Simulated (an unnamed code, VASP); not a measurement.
MgTe in VASP and in the unnamed code

```
CELL_PARAMETERS angstrom
4.54000 0.00000 0.00000
-2.27000 3.93176 0.00000
0.00000 0.00000 7.39500
ATOMIC_POSITIONS crystal
Mg 0.33333 0.66667 0.00000
Mg 0.66667 0.33333 0.50000
Te 0.33333 0.66667 0.37000
Te 0.67239 0.34478 0.87000
```

Change from the starting cell: one atom moved.

Alike in both runs: task single point; functional PBEsol; k mesh 9 × 9 × 4; occupations gaussian, width 0.02 eV; no spin polarisation.

|  | VASP | unnamed code |
| --- | --- | --- |
| version | VASP 6.6.1 | unnamed code |
| potentials or method | VASP PAW PBE potentials, release 64 (Mg, Te) | scalar-relativistic, plane waves, PAW |
| plane-wave cutoff (eV) | 520 | 420 |
| valence electrons in the cell | 16 | 52 |

VASP gave:

```
gap on the k mesh at the Fermi level (eV)       : 2.41
least direct gap on the mesh (eV)               : 2.41
pressure (GPa)                                  : 0.5
largest component of the traceless stress (GPa) : 0.74
rms of the force components (eV/Å)              : 0.142
```

Task: What did the unnamed code give for the same quantities?

Result: gap on the k mesh at the Fermi level (eV): 2.40; least direct gap on the mesh (eV): 2.40; pressure (GPa): 0.5; largest component of the traceless stress (GPa): 0.73; rms of the force components (eV/Å): 0.141.

Atom by atom the forces differ by 0.001 eV/Å (rms over components). With one functional, cell and mesh, what is left measures potentials, basis and numerics. The two sets of potentials don't hold the same shells in valence.

Caveats: the PAW data sets were made with another functional, which shifts forces and pressure a little (VASP); spin-orbit coupling is left out, which moves the levels of the heavy elements.

How long it took:

- unnamed code: 52 s of wall time on 1 thread (processor not recorded), started by `dft run input.yaml --threads 1 --pin off --max-ram 1331MiB --backend cpu --events-out ev --progress --plain --runs-dir out`.

Each run was timed once on a host shared with other jobs, which can slow it. A run may also have computed things that aren't shown. The unnamed code was a development build.
